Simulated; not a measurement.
LDA, PBE, PBEsol and r²SCAN on MgTl

```yaml
crystal:
  lattice:
    - [3.63780, 0.00000, 0.00000]
    - [0.00000, 3.63780, 0.00000]
    - [0.00000, 0.00000, 3.63780]
  atoms:
    - { symbol: Mg, position: [0.00000, 0.00000, 0.00000] }
    - { symbol: Tl, position: [0.50000, 0.50000, 0.50000] }
```

Atoms are numbered in the order listed.

Structure from Materials Project entry mp-11498 (possibly hypothetical), not relaxed further.

No spin–orbit coupling, which matters for the heavy atoms here.

One fixed cell is solved with several functionals by all-electron LAPW, scalar-relativistically. A positive pressure means that the functional wants a larger cell.

Numerical set-up: a Γ-centred 11×11×11 k mesh, Fermi–Dirac smearing of 0.08 eV, basis error target 1 meV/atom, no spin polarisation.

| setting | P (GPa) | lowest level at Γ above −25 eV, from the valence-band top or, without a gap, the Fermi level (eV) |
| --- | --- | --- |
| PBE | 1.75 | -11.79 |
| LDA | -2.16 | -11.73 |
| PBEsol | ? | -11.74 |
| r²SCAN | ? | -12.33 |

Q: Give the missing entry: row "PBEsol", column "P (GPa)".

A: -0.46.

Q: Fill in "P (GPa)" for the row "r²SCAN".

A: -0.01.

Time and hardware: 4 timed runs behind this (inputs of 2 atoms) needed 7.3 to 22 s of wall time each, on one thread of Intel Xeon 6975P-C (Granite Rapids), where recorded. Launch command: `dft run input.yaml --threads 1 --pin off --max-ram 2048MiB --backend cpu --events-out ev --progress --plain --runs-dir out`. Some hosts were shared, and the program was a development build.
